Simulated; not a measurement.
## SiC (Moissanite 3C): the effect of functional

SiC (Moissanite 3C):

```
Si C
1.0
     0.00000    2.17900    2.17900
     2.17900    0.00000    2.17900
     2.17900    2.17900    0.00000
Si C
1 1
Direct
  0.00000 0.00000 0.00000
  0.75000 0.75000 0.75000
```

Alike in all runs:

| Quantity | Value |
| --- | --- |
| Program | unnamed code |
| Task | single point |
| Potentials or basis | all-electron PAW datasets made for the crystal |
| k mesh | 8 × 8 × 8 |
| Occupations | fermi-dirac, width 0.05 eV |
| Spin | no spin polarisation |

| functional | cutoff | gap on the mesh (eV) | pressure (GPa) |
| --- | --- | --- | --- |
| PBEsol | 340 eV (chosen from the basis error) | 1.24 | -0.2 |
| HSE06 | 430 eV (chosen from the basis error) | ? | ? |
| PBE0 | 430 eV (chosen from the basis error) | 2.95 | -1.6 |

Q: What does the run with functional HSE06 give?

A: gap on the mesh 2.23 eV; pressure -1.5 GPa.

A k mesh can miss the band edges.

The runs don't all hold the same shells in valence.

Timing: 3 timed runs behind this (inputs of 2 atoms) took 10 s to 6.4 min of wall time each, on 1 to 2 threads of AMD EPYC (Zen 3) or Intel Xeon Platinum 8259CL (Skylake/Cascade Lake). The hosts were shared, so the times are rough. The program was a development build.
